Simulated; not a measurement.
Does relaxation matter for the field gradients of LuPO4?

Start: an entry of the Crystallography Open Database (COD) (the cell was measured well above room temperature), atoms as given.

Space group I4_1/amd:1 (No. 141); a = 6.7951, c = 5.9618 Å.

```csv
site,Wyckoff,site symmetry,x,y,z
Lu,4a,-4m2,0.0000,0.5000,0.2500
P,4b,-4m2,0.0000,0.0000,0.5000
O,16h,.m.,0.0000,0.1768,0.3407
```

One atom of each set is listed; the run and its k-mesh use a cell of 12 atoms with edges of 5.65, 5.65, 5.65 Å.

The numbers come from a DFT calculation (PBE, plane waves and PAW, scalar-relativistic, 420 eV cutoff, Γ-centred 5×5×5 k-points, Fermi–Dirac smearing 0.02 eV).

The largest force at the start is 0.99 eV/Å. Relaxing the ions at fixed cell moves them by 0.022 Å at most (atom 10, O) and 0.018 Å rms. End positions:

Lu (0.0000, 0.5000, 0.2500)
P (0.0000, 0.0000, 0.5000)
O (0.0000, 0.1776, 0.3371)

```
site  moved (Å)                  first shell before                   first shell after  V_zz before (10²¹ V/m²)  η before
  Lu      0.000                  8 O at 2.26–2.36 Å                  8 O at 2.25–2.34 Å                    -2.86      0.00
   P      0.000                       4 O at 1.53 Å                       4 O at 1.55 Å                    -0.48      0.00
   O      0.022  1 P at 1.53 Å, 2 Lu at 2.26–2.36 Å  1 P at 1.55 Å, 2 Lu at 2.25–2.34 Å                     8.74      0.26
```

Task: What are V_zz and η after the relaxation?

Result: 

| site | V_zz after | η after | change of V_zz |
| --- | --- | --- | --- |
| Lu | -3.02 | 0.00 | -0.16 |
| P | -0.61 | 0.00 | -0.13 |
| O | 9.22 | 0.21 | +0.48 |

The largest change of V_zz is on O, from 8.74 to 9.22. In per cent, |V_zz| changes by +6 on Lu, +5 on O (all sites that start above 0.5).

Without spin–orbit coupling the gradients at and beside Lu can be off by some per cent, at some sites by more.
Before: At this cell the PBE pressure is 7 GPa, so with PBE the cell would grow if it were relaxed.
After: At this cell the principal stresses reach 5 GPa in size with PBE, which can matter for small gradients.

Of two timed runs behind this (inputs of 12 atoms), the shorter needed 21 s of wall time and the longer 55 s, on one thread of Arm Neoverse V1. Launch command: `dft run input.yaml --threads 1 --pin off --max-ram 2560MiB --backend cpu --events-out ev --progress --plain --runs-dir out`. The hosts were shared with other jobs. The program was a development build.
